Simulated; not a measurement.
# AlAs (F-43m): gap against strain (uniaxial along z, other directions held)

A 2-atom cell of AlAs started from a crystallographic database, relaxed with r2SCAN, then strained (uniaxial along z, other directions held; changes of length per length, axes as in the cell below) with the atoms relaxed again within the symmetry that is left. It is cubic, F-43m (No. 216); a = 5.678 Å in the conventional setting, 22.88 Å³ an atom. Al is surrounded by 4 As at 2.46 Å; As is surrounded by 4 Al at 2.46 Å. Calculated for a static, non-magnetic cell.

```
CELL_PARAMETERS angstrom
0.00000 2.83893 2.83893
2.83893 0.00000 2.83893
2.83893 2.83893 0.00000
ATOMIC_POSITIONS crystal
Al 0.00000 0.00000 0.00000
As 0.25000 0.25000 0.25000
```

Gaps are the least over each mesh (PBE 8×8×8, r2SCAN 8×8×8, HSE06 6×6×6 when unstrained) and the special points, which keep their unstrained names; stress is the change from the unstrained cell, compression positive.

```csv
strain (%),"gap, PBE (eV)","gap, r2SCAN (eV)","gap, HSE06 (eV)","edges, HSE06","stress along the strain, r2SCAN (GPa)","energy rise, r2SCAN (meV/atom)"
-3.57,1.167,1.516,1.790,Γ → X,+4.28,10.8
-2.69,1.240,1.589,1.865,Γ → X,+3.21,6.1
0.0,1.460,1.815,2.093,Γ → X,0.00,0.0
```

**Question.** Estimate the row for a strain of +5.42 %.

**Answer.**
```csv
strain (%),"gap, PBE (eV)","gap, r2SCAN (eV)","gap, HSE06 (eV)","edges, HSE06","stress along the strain, r2SCAN (GPa)","energy rise, r2SCAN (meV/atom)"
+5.42,1.375,1.709,1.994,Γ → X,-6.04,23.8
```

Between zero and the nearest strains the slope of the HSE06 gap against strain is +0.084 eV per percent for negative and -0.018 for positive strain; it falls either way, as happens when edge states split or other valleys take over.

The runs are scalar-relativistic, without spin-orbit coupling.

The meshes of the hybrids are coarse, so their gaps aren't converged to the digits shown.

Wall-clock times with 2 atoms in the input: PBE single point (4 runs), 0.93 to 1.4 s each; r2SCAN single point (4 runs), 1.9 to 3 s each; HSE06 single point (4 runs), 28 to 32 s each. They ran on 4 threads of Arm Neoverse V1 or Arm Neoverse V2. Launch command: `dft run input.yaml --threads 4 --pin off --max-ram 5529MiB --backend cpu --events-out ev --progress --plain --runs-dir out`. The times give a sense of scale, and aren't a controlled comparison. The hosts were shared with other jobs. The program was a development build.
